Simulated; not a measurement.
Crystal: LaC2.

```xyz
3
Lattice="-1.9670 1.9670 3.2860 1.9670 -1.9670 3.2860 1.9670 1.9670 -3.2860" Properties=species:S:1:pos:R:3 pbc="T T T"
La    0.0000    0.0000    0.0000
C     0.0000    0.0000    3.9235
C     0.0000    0.0000    2.6485
```

* Program: an electronic-structure code
* Task: relaxation of cell and atoms
* Functional: PBEsol
* Potentials or basis: built-in PAW
* Cutoff: 420 eV (not typed: the program's choice for these potentials)
* k mesh: 10 × 10 × 10
* Occupations: fermi-dirac, width 0.05 eV
* Spin: no spin polarisation

At the start: volume 16.95 Å³/atom.

Task: How do energy, volume and symmetry change on relaxing?

Result: It ends after 7 steps and the volume is 16.48 Å³/atom (-2.8 %); space group I4/mmm (No. 139, to 0.05 Å).

The path:
```csv
step,energy change (eV),largest force (eV/Å),volume (Å³)
1,0.0000,1.2962,50.86
2,-0.0259,0.1524,49.58
3,-0.0264,0.0124,49.45
4,-0.0264,0.0006,49.46
5,-0.0248,0.0008,49.46
6,-0.0248,0.0000,49.43
7,-0.0248,0.0000,49.43
```

Final structure:
```cif
data_structure
_symmetry_space_group_name_H-M 'P 1'
_symmetry_Int_Tables_number 1
_cell_length_a 4.2703
_cell_length_b 4.2703
_cell_length_c 4.2703
_cell_angle_alpha 125.805
_cell_angle_beta 125.805
_cell_angle_gamma 80.209
_cell_volume 49.43
loop_
_atom_site_label
_atom_site_type_symbol
_atom_site_fract_x
_atom_site_fract_y
_atom_site_fract_z
_atom_site_occupancy
La1 La 0.00000 0.00000 0.00000 1
C1 C 0.59905 0.59905 0.00000 1
C2 C 0.40095 0.40095 0.00000 1
```

Caveat: the plane-wave basis is chosen anew once the cell has moved, so the energies of steps on either side of that aren't comparable; the PAW data sets come from PBE, with cores solved anew for the run's functional, which leaves a small shift of forces and pressure.

The PBEsol cell relaxation behind this (3 atoms in its input) took 7.2 s (wall time) on 2 threads of AMD EPYC 9R45 (Zen 5), with a peak memory of 0.47 GiB. Launch command: `dft run input.yaml --threads 2 --pin off --max-ram 5632MiB --backend cpu --events-out ev --progress --plain --runs-dir out`. The host was shared with other jobs. The program was a development build.
